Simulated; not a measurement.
Cu3SbS4:

```
CELL_PARAMETERS angstrom
-2.69555 2.69555 5.38165
2.69555 -2.69555 5.38165
2.69555 2.69555 -5.38165
ATOMIC_POSITIONS crystal
Sb 0.00000 0.00000 0.00000
Cu 0.50000 0.50000 0.00000
Cu 0.75000 0.25000 0.50000
Cu 0.25000 0.75000 0.50000
S 0.87469 0.38315 0.00000
S 0.12531 0.12531 0.50846
S 0.38315 0.87469 0.00000
S 0.61685 0.61685 0.49154
```

Program: an electronic-structure code. Alike in all runs: task single point; level PBE+U; potentials or basis built-in PAW; no spin polarisation; cell as given; k mesh 5 × 5 × 5; cutoff (eV) 420; smearing fermi-dirac 0.05 eV.

Q: Order these runs on this cell by their band gap on the k mesh, lowest first.
A. U Cu d U = 5 eV
B. U Cu d U = 8 eV
C. U Cu d U = 3 eV

A: C (0.13 eV), A (0.31 eV), B (0.54 eV).

Caveats: odd divisions of the mesh miss points on the zone boundary, where band edges often lie, so the gap on the mesh can be too wide; spin-orbit coupling is left out, which moves the levels of the heavy elements.

A k mesh can miss the band edges.

Time and hardware: 3 timed runs behind this (PBE+U single point; inputs of 8 atoms) took 6 to 7.2 s of wall time each, on 4 threads of Arm Neoverse V2. The hosts were shared, so the times are rough. The program was a development build.
